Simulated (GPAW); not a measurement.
Runs of GPAW 26.7.0 on TaRu. Symmetry: Pm-3m, No. 221, cubic system. Conventional cell: a = 3.187 Å, b = 3.187 Å, c = 3.187 Å, α = 90.00°, β = 90.00°, γ = 90.00°. Around Ta (site symmetry m-3m) lie 8 Ru at 2.76 Å. Ru (site symmetry m-3m) is surrounded by 8 Ta at 2.76 Å. 

```tsv
task	level	potentials or basis	cell	k mesh	optimizer	fmax	max steps	band path	band points	gap on the mesh (eV)	pressure (GPa)	relaxed volume (Å³/atom)
relaxation of cell and atoms	LDA	the program's PAW data sets (release 1.2.1) made for this functional, pw	relaxed	7 × 7 × 7	BFGS	0.02 eV/Å	60	-	-	none	0.0	15.10
relaxation of cell and atoms	SCAN	GPAW PAW data sets (gpaw-data 1.2.1), pw	relaxed	7 × 7 × 7	BFGS	0.02 eV/Å	60	-	-	none	0.0	15.46
relaxation of cell and atoms	r2SCAN	GPAW PAW data sets (gpaw-data 1.2.1), pw	relaxed	7 × 7 × 7	BFGS	0.02 eV/Å	60	-	-	none	0.1	(a)
band structure	PBEsol	PAW data sets generated in the run's folder for this functional, pw	as given	8 × 8 × 8	-	-	-	GXMGRX,MR	60	-	-10.6	-
band structure	LDA	the program's PAW data sets (release 1.2.1) made for this functional, pw	as given	8 × 8 × 8	-	-	-	GXMGRX,MR	60	-	(b)	-
```

Alike in all rows: no spin polarisation; cutoff (eV) 600; smearing fermi-dirac 0.05 eV.

Q: Fill in the values left out.

A: (a) 15.76; (b) -16.2.

Caveats: the real-space grid changes only in steps as the cell moves (some runs); the PAW data sets were made with another functional, which shifts forces and pressure a little (some runs).

A k mesh can miss the band edges, and the runs leave out spin-orbit coupling on Ru, Ta.

A gap of «none» marks a metal or a gap under the smearing width.

Not every run made on this cell is shown here.

Wall-clock times with 2 atoms in the input: LDA band structure, 30 s; PBEsol band structure, 34 s; LDA cell relaxation, 43 s; r2SCAN cell relaxation, 2 min; SCAN cell relaxation, 2.8 min. They ran on one thread of Arm Neoverse V1 or Arm Neoverse V2. Each time covers all that its run computed. The hosts were shared with other jobs.
